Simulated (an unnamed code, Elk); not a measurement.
**Density of states of Th**

```cif
data_structure
_symmetry_space_group_name_H-M 'Im-3m'
_symmetry_Int_Tables_number 229
_cell_length_a 4.1100
_cell_length_b 4.1100
_cell_length_c 4.1100
_cell_angle_alpha 90.000
_cell_angle_beta 90.000
_cell_angle_gamma 90.000
_cell_volume 69.43
loop_
_atom_site_label
_atom_site_type_symbol
_atom_site_symmetry_multiplicity
_atom_site_Wyckoff_symbol
_atom_site_fract_x
_atom_site_fract_y
_atom_site_fract_z
_atom_site_occupancy
Th1 Th 2 a 0.00000 0.00000 0.00000 1
```

The runs use the primitive cell with vectors (-2.055, 2.055, 2.055), (2.055, -2.055, 2.055), (2.055, 2.055, -2.055) Å, to which the k mesh refers.

The geometry is COD entry 9008553, unchecked; take it as a test cell.

Spin–orbit coupling is left out, though it moves levels of the heavy atoms by tenths of an eV or more.

Theory: DFT, PBE, all-electron APW+lo, Dirac cores, scalar-relativistic bands in Elk 11.2.3 with local patches.

Settings: a Γ-centred 10×10×10 k mesh, Fermi–Dirac smearing of 0.0272 eV, R·Kmax = 8 on the mean sphere radius, lmax = 10, no spin polarisation; local orbitals for empty d or f shells were added to the species files; the unnamed code's LAPW agrees with Elk's plain run of this crystal in finding no gap (where the two part, Elk's levels and gaps are left out).

States per eV and cell, averaged over 0.4 eV, from -4.4 to 2.4 eV, with energies (bin centres) from the Fermi level; empty bins are left out. The partial columns, the largest 4 alone, are parts inside the muffin-tin spheres by angular momentum, or the part between the spheres (interstitial), summed over atoms of an element.

| E (eV) | total | Th f | interstitial | Th d | Th p |
| --- | --- | --- | --- | --- | --- |
| -4.3 | 0.03 | 0.00 | 0.02 | 0.00 | 0.00 |
| -3.9 | 0.06 | 0.00 | 0.04 | 0.00 | 0.00 |
| -3.5 | 0.10 | 0.00 | 0.06 | 0.00 | 0.00 |
| -3.1 | 0.15 | 0.00 | 0.09 | 0.01 | 0.01 |
| -2.7 | 0.37 | 0.00 | 0.21 | 0.06 | 0.01 |
| -2.3 | 0.96 | 0.01 | 0.54 | 0.25 | 0.03 |
| -2.0 | 1.49 | 0.04 | 0.80 | 0.46 | 0.04 |
| -1.6 | 1.59 | 0.07 | 0.82 | 0.54 | 0.04 |
| -1.2 | 0.75 | 0.04 | 0.38 | 0.27 | 0.03 |
| -0.8 | 1.14 | 0.09 | 0.53 | 0.45 | 0.04 |
| -0.4 | 2.44 | 0.23 | 1.06 | 1.06 | 0.08 |
| 0.0 | 1.80 | 0.29 | 0.74 | 0.69 | 0.07 |
| 0.4 | 2.21 | 0.56 | 0.84 | 0.67 | 0.09 |
| 0.7 | 2.12 | 0.79 | 0.73 | 0.46 | 0.10 |
| 1.1 | 2.97 | 1.68 | 0.78 | 0.40 | 0.09 |
| 1.5 | 3.68 | 2.53 | 0.67 | 0.40 | 0.06 |
| 1.9 | 5.50 | 4.27 | 0.71 | 0.41 | 0.08 |
| 2.3 | 5.28 | 4.34 | 0.57 | 0.25 | 0.10 |

(1) Which of the resolved shells contributes most within 0.3 eV of the Fermi level?

(2) Where is the centre of the filled Th d states between -15 eV and the top of the filled states?

Answers

(1) Th d, with 36 % of all states there; Th f follows with 19 %.

(2) -1.05 eV from the Fermi level.

Wall time: unnamed code, 6.5 s on one thread (processor not recorded). Time covers all that its run computed. The unnamed code was a development build.
